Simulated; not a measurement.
The system is TiZn.

```
CELL_PARAMETERS angstrom
3.12375 0.00000 0.00000
0.00000 3.12375 0.00000
0.00000 0.00000 3.12375
ATOMIC_POSITIONS crystal
Zn 0.00000 0.00000 0.00000
Ti 0.50000 0.50000 0.50000
```

The cell comes from a database or a generator and needn't be the stable form of this composition.

| Item | Value |
| --- | --- |
| Program | unnamed code |
| Task | relaxation of cell and atoms |
| Functional | r2SCAN |
| Potentials or basis | all-electron LAPW, scalar-relativistic |
| Basis error allowed | 0.001 eV/atom |
| k mesh | 9 × 9 × 9 |
| Occupations | fermi-dirac, width 0.05 eV |
| Spin | no spin polarisation |
| Hubbard terms | Ti d U = 6 eV |

At the start: volume 15.24 Å³/atom.

Task: How do energy, volume and symmetry change on relaxing?

Result: Over 4 steps the energy falls by 86.2 meV/atom and the volume is 17.55 Å³/atom (+15.2 %); space group Pm-3m (No. 221, to 0.05 Å).

The path:
| step | energy change (eV) | largest force (eV/Å) | volume (Å³) |
| --- | --- | --- | --- |
| 1 | 0.0000 | 0.0000 | 30.48 |
| 2 | -0.1724 | 0.0000 | 35.08 |
| 3 | -0.1724 | 0.0000 | 35.10 |
| 4 | -0.1724 | 0.0000 | 35.10 |

Final structure:
```
Zn Ti
1.0
     3.27425    0.00000    0.00000
     0.00000    3.27425    0.00000
     0.00000    0.00000    3.27425
Zn Ti
1 1
Direct
  0.00000 0.00000 0.00000
  0.50000 0.50000 0.50000
```

Caveat: the volume moved by over 15 %; U is the effective U less J, on atomic orbitals that reach past the spheres; U without spin polarisation on a metal has little footing; the U is typed as a test and isn't derived for this compound.

Run time: the r2SCAN+U cell relaxation behind this (2 atoms in its input) needed 37 s of wall time on one thread of Arm Neoverse V2, with a peak memory of 0.39 GiB. Launch command: `dft run input.yaml --threads 1 --pin off --max-ram 3072MiB --backend cpu --events-out ev --progress --plain --runs-dir out`. The host was shared, and the program was a development build.
